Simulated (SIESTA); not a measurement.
The system is BaBrF.

```xyz
6
Lattice="4.5080 0.0000 0.0000 0.0000 4.5080 0.0000 0.0000 0.0000 7.4410" Properties=species:S:1:pos:R:3 pbc="T T T"
Ba    0.0000    2.2540    6.0190
Ba    2.2540    0.0000    1.4220
Br    0.0000    2.2540    2.6066
Br    2.2540    0.0000    4.8344
F     2.2540    2.2540    0.0000
F     0.0000    0.0000    0.0000
```

Base run:

```yaml
Program: SIESTA 5.4.2
Functional: vdW-DF-cx
Potentials_or_basis: PseudoDojo 0.4 standard (PBE files)
Basis: DZP (energy shift 0.003 Ry; two zetas on semicore shells; d shell added on Ba)
Grid_cutoff: 800 Ry
Energy_shift: 0.003 Ry
k_mesh: 6 × 6 × 4
Occupations: fermi-dirac, width 0.05 eV
Spin: no spin polarisation
```

Its results: band gap on the k mesh 5.15 eV, direct; pressure -0.2 GPa; largest force 0.066 eV/Å.

After a change of settings the same cell gave: band gap on the k mesh 5.20 eV, direct; pressure 4.5 GPa; largest force 0.200 eV/Å. Which change was it?
A. functional from vdW-DF-cx to BLYP
B. functional from vdW-DF-cx to AM05; potentials or basis from PseudoDojo 0.4 standard (PBE files) to PseudoDojo 0.4 standard (PBEsol files)
C. functional from vdW-DF-cx to LDA; potentials or basis from PseudoDojo 0.4 standard (PBE files) to PseudoDojo 0.4 standard (LDA files)
D. functional from vdW-DF-cx to PBEsol; potentials or basis from PseudoDojo 0.4 standard (PBE files) to PseudoDojo 0.4 standard (PBEsol files)

A.

Caveats: this set's barium file shifts pressures by up to 1 GPa against other sets; the potentials were made for another functional, which shifts forces and pressure; spin-orbit coupling is left out, which moves the levels of the heavy elements; the basis of atomic orbitals isn't converged, which shifts pressures, moduli and gaps.

Wall time of the runs with 6 atoms in the input: LDA band structure, 72 s; PBEsol band structure, 77 s; BLYP band structure, 2 min; AM05 band structure, 3.6 min; vdW-DF-cx band structure, 4.3 min. They ran on one thread of AMD EPYC 7R43 (Zen 3) or Intel Xeon 6975P-C (Granite Rapids). Launch command of the longest: `siesta < BaBrF.fdf > BaBrF.out 2>&1`. This isn't a like-for-like benchmark. The hosts were shared with other jobs.
